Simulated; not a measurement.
# BaGaGeH (P3m1): a series of runs

One crystal, BaGaGeH, is run at these levels: PBEsol, PBE; tasks: single point.

All numbers are computed with an electronic-structure code; they aren't measurements. Logs are shortened: lines on timing, memory, paths and dates and some standing lists are left out, and cuts for length are marked.

**1. The structure**

The structure is trigonal, space group P3m1 (No. 156). Conventional cell: a = 4.334 Å, b = 4.334 Å, c = 5.189 Å, α = 90.00°, β = 90.00°, γ = 120.00°. Ba (site symmetry 3m) is surrounded by 3 H at 2.59 Å. Ge (site symmetry 3m) has 3 Ga at 2.56 Å as nearest neighbours. Around Ga (site symmetry 3m) lie 1 H at 1.71 Å. H (site symmetry 3m) is surrounded by 1 Ga at 1.71 Å.

**2. Single point, PBEsol**

The input, input.yaml:

```yaml
crystal:
  lattice:
    - [4.3344, 0.0, 0.0]
    - [-2.1672, 3.7537005102, 0.0]
    - [0.0, 0.0, 5.1895]
  atoms:
    - { symbol: Ba, position: [0.0, 0.0, 0.0] }
    - { symbol: Ge, position: [0.3333333333, 0.6666666667, 0.4437] }
    - { symbol: Ga, position: [0.6666666667, 0.3333333333, 0.5432] }
    - { symbol: H, position: [0.6666666667, 0.3333333333, 0.873] }
hamiltonian:
  xc: pbesol
  pseudopotentials: { kind: paw }
kpoints:
  mp_grid: { grid: [7, 7, 5] }
scf:
  occupations: { method: gaussian, width: 0.05 }
output:
  forces: true
  stress: true
  eigenvalues: true
```

Potentials or basis: built-in PAW.

Started as:

```console
$ dft run input.yaml --threads 2 --pin off --max-ram 5632MiB --backend cpu --events-out ev --progress --plain --runs-dir out
```

The program printed:

```text
Warning: RAYON_NUM_THREADS=2 ignored (pool sized by the plan → 2); use --threads N
Engine: dft, x86_64-unknown-linux-gnu
Pseudopotentials: kind: paw
Pseudopotential: Ba, paw, valence charge 10, recommended cutoff 420 eV (normal), Ba.paw
Pseudopotential: Ge, paw, valence charge 14, recommended cutoff 420 eV (normal), Ge.paw
Pseudopotential: Ga, paw, valence charge 13, recommended cutoff 420 eV (normal), Ga.paw
Pseudopotential: H, paw, valence charge 1, recommended cutoff 420 eV (normal), H.paw
Functional definition: PBEsol
  exchange = pbesol_x
  correlation = pbesol_c
Crystal: 4 atoms, lattice volume = 84.433 Å³
Basis set: ecut = 420 eV, 1643 PW (Γ), exchange–correlation on 60×60×72 points (8 copies of the dense FFT grid, shifted against one another)
Bands: 23, of which v1, the nominal top of the filled ones, is band 19 counted from 1 (18 counted from 0)
Symmetry: 6 space group operations
Space group: P3m1 (ITA 156), of the structure as read, at distance tolerance 4.4e-5 Å
k-points: 32 of 245 (time reversal used)
Non-local potential: Ba, projectors of the file, l = 0: 3, l = 1: 2, l = 2: 2, l = 3: 2
Non-local potential: Ge, projectors of the file, l = 0: 2, l = 1: 2, l = 2: 3, l = 3: 1
Non-local potential: Ga, projectors of the file, l = 0: 2, l = 1: 2, l = 2: 3, l = 3: 1
Non-local potential: H, projectors of the file, l = 0: 2, l = 1: 1
PAW form: soft (Blöchl's): semilocal exchange-correlation on the pseudo side does not see the compensation charge
PAW frozen core: Ba, regenerated for the run's functional, and the local potential with it (the file was generated under x = pbe(κ = 0.804, μ = 0.2195149727645171), c = pbe(β = 0.06672455060314922))
PAW frozen core: Ge, regenerated for the run's functional, and the local potential with it (the file was generated under x = pbe(κ = 0.804, μ = 0.2195149727645171), c = pbe(β = 0.06672455060314922))
PAW frozen core: Ga, regenerated for the run's functional, and the local potential with it (the file was generated under x = pbe(κ = 0.804, μ = 0.2195149727645171), c = pbe(β = 0.06672455060314922))
PAW one-centre angular grid: Ba, 194 points (default); XC on 64 Gauss nodes
PAW one-centre angular grid: Ge, 590 points (default); XC on 64 Gauss nodes
PAW one-centre angular grid: Ga, 590 points (default); XC on 64 Gauss nodes
PAW one-centre angular grid: H, 110 points (default); XC on 64 Gauss nodes
Initial density: superposition of atomic densities (neutral atoms: chi_scale 0, normalization atom), corrected by the library's trained network
Initial wavefunctions: pseudopotential atomic-orbital guess
Functional: x = pbesol(κ = 0.804, μ = 0.12345679012345678), c = pbesol(β = 0.046)
SCF iter   1: F=—  HF=-13877.160615 eV  |F-HF|=—  |Δ(HF+E_count)|=         —  Δρ=4.31e-3  dr2=1.48e-2  ethr=1.77e-3  ⟨swp⟩=7.5  Hψ=3807  notcnv=0
preconditioner: auto → Resta (q_TF=auto, 2.388 Å⁻¹)  ε∞=3.1  [insulator: Δε(μ)=0.540 eV  Ē_g=16.698 eV  σ=0.050 eV  W_gap=1.00  n_scr=20 (ndim 8)  ℏωp=24.2 eV  f_vac=0.000  D(μ)=0.00/eV (n_scr^D=0)  ε∞_Penn≈3.1]
SCF iter   2: F=—  HF=-13877.155397 eV  |F-HF|=—  |Δ(HF+E_count)|=   5.22e-3  Δρ=2.05e-3  dr2=3.73e-3  ethr=3.89e-5  ⟨swp⟩=2.3  Hψ=1227  notcnv=0
SCF iter   3: F=—  HF=-13877.154523 eV  |F-HF|=—  |Δ(HF+E_count)|=   8.74e-4  Δρ=2.93e-4  dr2=7.65e-5  ethr=9.81e-6  ⟨swp⟩=2.0  Hψ=896  notcnv=0
SCF iter   4: F=—  HF=-13877.154529 eV  |F-HF|=—  |Δ(HF+E_count)|=   5.36e-6  Δρ=1.09e-4  dr2=1.23e-5  ethr=2.01e-7  ⟨swp⟩=2.1  Hψ=1307  notcnv=0
SCF iter   5: F=—  HF=-13877.154532 eV  |F-HF|=—  |Δ(HF+E_count)|=   2.93e-6  Δρ=4.20e-5  dr2=1.89e-6  ethr=3.23e-8  ⟨swp⟩=2.0  Hψ=1312  notcnv=0
SCF iter   6: F=-13877.154530 eV  HF=-13877.154530 eV  |F-HF|=1.15e-8  |Δ(HF+E_count)|=   1.31e-6  Δρ=1.12e-5  dr2=9.59e-8  ethr=2.63e-10  ⟨swp⟩=4.2  Hψ=3826  notcnv=0
SCF 1 converged in 6 iterations: F = -13877.154530 eV  dr2 = 9.59e-8
SCF converged after 6 iterations
Free energy (F): -13877.154530 eV
Harris-Foulkes:  -13877.154530 eV  (|F-HF|=1.15e-8)
Internal energy: -13877.154530 eV  (E = F + TS)
E sigma→0 (E₀):  -13877.154530 eV
Fermi energy:    8.703042 eV
--- Per-component energies (eV) ---
  E_band       = -227.920625
  E_kinetic    = 410.050683
  E_local      = -5116.695741  (includes V_loc(G=0)·N_el)
  E_nonlocal   = 904.079682
  E_hartree    = 2302.903432
  E_xc         = -320.143539
  E_vxc        = -271.245017  (∫ρ·V_xc dr)
  E_paw        = -9068.204044  (= ΣΔE_a)
  E_vpaw       = -759.916995  (= ΣTr[D̂ρ^β])
  E_aug_tail   = -0.001003  (compensation charges beyond the density's cutoff)
  E_ewald      = -2991.076346
  E_core_change = 1.932347  (= ΣΔE_core)
  E_smearing   = -0.000000  (= −TS)
  E_closure    = -0.000000  (closes the sum)
  Σ components = -13877.154530   (vs F -13877.154530, Δ=0.00e0)
--- Forces (eV/Å), atoms counted from 1 ---
  atom   1  Ba    -0.00000000    -0.00000000    -0.05598998
  atom   2  Ge    -0.00000000    -0.00000000    -0.02932780
  atom   3  Ga     0.00000000     0.00000000    -0.06557065
  atom   4  H      0.00000000    -0.00000000     0.15095571
  max |Σ_I F_I| component: 6.73e-5 eV/Å
--- Stress (GPa, compression-positive) ---
       -1.324028       0.000000       0.000000
        0.000000      -1.324028       0.000000
        0.000000       0.000000      -1.201696
  P = ⅓ Tr σ = -1.2833 GPa (-12.833 kbar)
--- Band table (eV; the first three rows and the last of 32) ---
  k-point 0: bands = ["-18.8298", "-15.1327", "-15.1327", "-15.0739", "-15.0739", "-15.0612", "-6.1329", "-6.0647", "-6.0647", "-6.0271", "-6.0271", "-4.2344", "-3.8305", "-3.8305", "-1.3269", "4.0975", "7.4186", "8.0438", "8.0438", "9.0226", "11.9678", "11.9678", "12.6169"]
  k-point 1: bands = ["-18.8285", "-15.1327", "-15.1327", "-15.0739", "-15.0739", "-15.0612", "-6.1314", "-6.0644", "-6.0644", "-6.0278", "-6.0278", "-4.3668", "-3.8272", "-3.8272", "-1.0275", "3.7120", "7.6819", "8.1712", "8.1712", "9.1084", "11.1564", "11.1564", "11.8173"]
  k-point 2: bands = ["-18.8264", "-15.1327", "-15.1327", "-15.0740", "-15.0740", "-15.0611", "-6.1290", "-6.0638", "-6.0638", "-6.0289", "-6.0289", "-4.5498", "-3.8220", "-3.8220", "-0.5116", "3.0803", "8.2797", "8.4348", "8.4348", "8.9681", "10.4643", "10.4643", "11.3253"]
  k-point 31: bands = ["-18.7736", "-15.1326", "-15.1314", "-15.0748", "-15.0737", "-15.0591", "-6.1156", "-6.0793", "-6.0529", "-6.0386", "-6.0248", "-4.3887", "-4.1697", "-4.1479", "0.6453", "1.8959", "5.2846", "6.1335", "7.8761", "11.8465", "11.9923", "12.2618", "12.9263"]
```

Run time: 2.8 s. Hardware: 2 threads of Intel Xeon Platinum 8375C at 2.90GHz (Ice Lake), shared host; peak memory 0.41 GiB.

What came out:

| Property | Result |
| --- | --- |
| Free energy | -13877.1545 eV |
| Pressure | -1.3 GPa |
| Largest force | 0.151 eV/Å |
| Band gap on the k mesh | 0.53 eV, direct |

Forces on the atoms (eV/Å):
```
Ba   0.000  0.000 -0.056
Ge   0.000  0.000 -0.029
Ga   0.000  0.000 -0.066
H    0.000  0.000  0.151
```

Levels at points of the mesh, in eV from the valence-band top:
| k point | band 17 | band 18 | band 19 | band 20 | band 21 | band 22 |
| --- | --- | --- | --- | --- | --- | --- |
| (0.00, 0.00, 0.00) | -1.02 | -0.39 | -0.39 | 0.59 | 3.53 | 3.53 |

Caveat: odd divisions of the mesh miss points on the zone boundary, where band edges often lie, so the gap on the mesh can be too wide; spin-orbit coupling is left out, which moves the levels of the heavy elements; the PAW data sets come from PBE, with cores solved anew for the run's functional, which leaves a small shift of forces and pressure.

**3. Single point, PBE**

Edit input.yaml of step 2 so:

```diff
@@ -11,3 +11,3 @@
 hamiltonian:
-  xc: pbesol
+  xc: pbe
   pseudopotentials: { kind: paw }
@@ -21 +21,5 @@
   eigenvalues: true
+  write_density: true
+  write_potential: true
+  elf: true
+  volumetric_format: npy
```

Potentials or basis: built-in PAW.

Started as:

```console
$ dft run input.yaml --threads 2 --pin off --max-ram 5632MiB --backend cpu --events-out ev --progress --plain --runs-dir out
```

Run time: 3.6 s. Hardware: 2 threads of Intel Xeon Platinum 8375C at 2.90GHz (Ice Lake), shared host; peak memory 0.42 GiB.

It converged, with:

```
Free energy            : -14045.4467 eV
Pressure               : 1.4 GPa
Largest force          : 0.182 eV/Å
Band gap on the k mesh : 0.53 eV, direct
```

Forces in eV/Å, atoms in the order of the input:
```
Ba   0.000  0.000 -0.057
Ge   0.000  0.000 -0.058
Ga   0.000  0.000 -0.067
H    0.000  0.000  0.182
```

Levels at points of the mesh, in eV from the valence-band top:
| k point | band 16 | band 17 | band 18 | band 19 | band 20 | band 21 | band 22 | band 23 |
| --- | --- | --- | --- | --- | --- | --- | --- | --- |
| (0.00, 0.00, 0.00) | -4.39 | -1.00 | -0.38 | -0.38 | 0.61 | 3.56 | 3.56 | 4.19 |

Caveat: odd divisions of the mesh miss points on the zone boundary, where band edges often lie, so the gap on the mesh can be too wide; spin-orbit coupling is left out, which moves the levels of the heavy elements.
